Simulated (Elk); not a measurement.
Files that Elk wrote for TbMg, in atomic units. Level of theory: DFT, PBE, all-electron APW+lo, Dirac cores, scalar-relativistic bands in Elk 11.2.3 with local patches.

```
CELL_PARAMETERS angstrom
3.79887 0.00000 0.00000
0.00000 3.79887 0.00000
0.00000 0.00000 3.79887
ATOMIC_POSITIONS crystal
Tb 0.50000 0.50000 0.50000
Mg 0.00000 0.00000 0.00000
```

The cell is the one relaxed in the Materials Project (mp-1635), not relaxed further here; entries there can be hypothetical.

Numerical set-up: a Γ-centred 9×9×9 k mesh, Fermi–Dirac smearing of 0.0544 eV, R·Kmax = 8 on the mean sphere radius, lmax = 10, spin-polarised from start moments Tb1 up, ending with a cell moment of 6.13 μB; local orbitals for empty d or f shells were added to the species files; no run of a second program bears this one out, and levels, gaps and moments can depend on Elk's basis and start.

Semilocal functionals without a Hubbard term describe localised f shells poorly; where the shell is localised, the real material differs.

EVALCORE.OUT

```
Species :    1 (Tb), atom :    1
 n =  1, l =  0, k =  1 :   -1903.620773    
 n =  2, l =  0, k =  1 :   -315.2166545    
 n =  2, l =  1, k =  1 :   -299.5113242    
 n =  2, l =  1, k =  2 :   -272.0740024    
 n =  3, l =  0, k =  1 :   -69.76451332    
 n =  3, l =  1, k =  1 :   -62.94193582    
 n =  3, l =  1, k =  2 :   -57.27795858    
 n =  3, l =  2, k =  2 :   -45.53613384    
 n =  3, l =  2, k =  3 :   -44.30070511    
 n =  4, l =  0, k =  1 :   -13.64738482    
 n =  4, l =  1, k =  1 :   -10.97371715    
 n =  4, l =  1, k =  2 :   -9.709542463    
 n =  4, l =  2, k =  2 :   -5.308146915    
 n =  4, l =  2, k =  3 :   -5.079185409    
Species :    2 (Mg), atom :    1
 n =  1, l =  0, k =  1 :   -45.92013341
```

LSJ.OUT

```
Expectation values are computed only over the muffin-tin
Species : 1 (Tb)
 atom : 1
  L :   0.6255812830E-18  0.2341913819E-17 -0.1109974209E-15
  S :    0.000000000       0.000000000       2.929450343    
  J :   0.6255812830E-18  0.2341913819E-17   2.929450343    
Species : 2 (Mg)
 atom : 1
  L :  -0.6508023812E-19  0.1811591513E-18 -0.1339754660E-17
  S :    0.000000000       0.000000000      0.1474010809E-02
  J :  -0.6508023812E-19  0.1811591513E-18  0.1474010809E-02
```

LINENGY.OUT

```
Species : 1 (Tb), atom : 1
 APW functions :
  l = 0, energy derivative = 0 :   0.1500000000    
  l = 1, energy derivative = 0 :   0.1500000000    
  l = 2, energy derivative = 0 :   0.1500000000    
  l = 3, energy derivative = 0 :   0.1500000000    
  l = 4, energy derivative = 0 :   0.1500000000    
  l = 5, energy derivative = 0 :   0.1500000000    
  l = 6, energy derivative = 0 :   0.1500000000    
  l = 7, energy derivative = 0 :   0.1500000000    
  l = 8, energy derivative = 0 :   0.1500000000    
  l = 9, energy derivative = 0 :   0.1500000000    
  l = 10, energy derivative = 0 :   0.1500000000    
 local-orbital functions :
  l.o. = 1, l = 0, energy derivative = 0 :   0.1500000000    
  l.o. = 1, l = 0, energy derivative = 1 :   0.1500000000    
  l.o. = 2, l = 1, energy derivative = 0 :   0.1500000000    
  l.o. = 2, l = 1, energy derivative = 1 :   0.1500000000    
  l.o. = 3, l = 2, energy derivative = 0 :   0.1500000000    
  l.o. = 3, l = 2, energy derivative = 1 :   0.1500000000    
  l.o. = 4, l = 3, energy derivative = 0 :   0.1500000000    
  l.o. = 4, l = 3, energy derivative = 1 :   0.1500000000    
  l.o. = 5, l = 3, energy derivative = 0 :   0.1500000000    
  l.o. = 5, l = 3, energy derivative = 0 :   0.1355706785    
  l.o. = 6, l = 0, energy derivative = 0 :   0.1500000000    
  l.o. = 6, l = 0, energy derivative = 0 :   -1.444697253    
  l.o. = 7, l = 1, energy derivative = 0 :   0.1500000000    
  l.o. = 7, l = 1, energy derivative = 0 :  -0.5884153230    
  l.o. = 8, l = 3, energy derivative = 0 :   0.1500000000    
  l.o. = 8, l = 3, energy derivative = 1 :   0.1500000000    
  l.o. = 8, l = 3, energy derivative = 2 :   0.1500000000    
Species : 2 (Mg), atom : 1
 APW functions :
  l = 0, energy derivative = 0 :   0.1500000000    
  l = 1, energy derivative = 0 :   0.1500000000    
  l = 2, energy derivative = 0 :   0.1500000000    
  l = 3, energy derivative = 0 :   0.1500000000    
  l = 4, energy derivative = 0 :   0.1500000000    
  l = 5, energy derivative = 0 :   0.1500000000    
  l = 6, energy derivative = 0 :   0.1500000000    
  l = 7, energy derivative = 0 :   0.1500000000    
  l = 8, energy derivative = 0 :   0.1500000000    
  l = 9, energy derivative = 0 :   0.1500000000    
  l = 10, energy derivative = 0 :   0.1500000000    
 local-orbital functions :
  l.o. = 1, l = 0, energy derivative = 0 :   0.1500000000    
  l.o. = 1, l = 0, energy derivative = 1 :   0.1500000000    
  l.o. = 2, l = 1, energy derivative = 0 :   0.1500000000    
  l.o. = 2, l = 1, energy derivative = 1 :   0.1500000000    
  l.o. = 3, l = 0, energy derivative = 0 :   0.1500000000    
  l.o. = 3, l = 0, energy derivative = 0 :   -2.570659238    
  l.o. = 4, l = 1, energy derivative = 0 :   0.1500000000    
  l.o. = 4, l = 1, energy derivative = 0 :   -1.348629732    
  l.o. = 5, l = 2, energy derivative = 0 :   0.3000000000    
  l.o. = 5, l = 2, energy derivative = 1 :   0.3000000000    
  l.o. = 6, l = 1, energy derivative = 0 :   0.1500000000    
  l.o. = 6, l = 1, energy derivative = 1 :   0.1500000000    
  l.o. = 6, l = 1, energy derivative = 2 :   0.1500000000    
  l.o. = 7, l = 2, energy derivative = 0 :   0.3000000000    
  l.o. = 7, l = 2, energy derivative = 1 :   0.3000000000    
  l.o. = 7, l = 2, energy derivative = 2 :   0.3000000000
```

Question: The reference level, the Fermi level, lies at 0.19822 Ha. How far below it, in eV, is the 4d5/2 level of the first atom?

Answer: 143.61 eV.

The Elk run behind this (2 atoms in its input) took 5.1 min of wall time on one thread of Arm Neoverse N1. Command: `OMP_NUM_THREADS=1 elk`. The host was shared, so the time is rough.
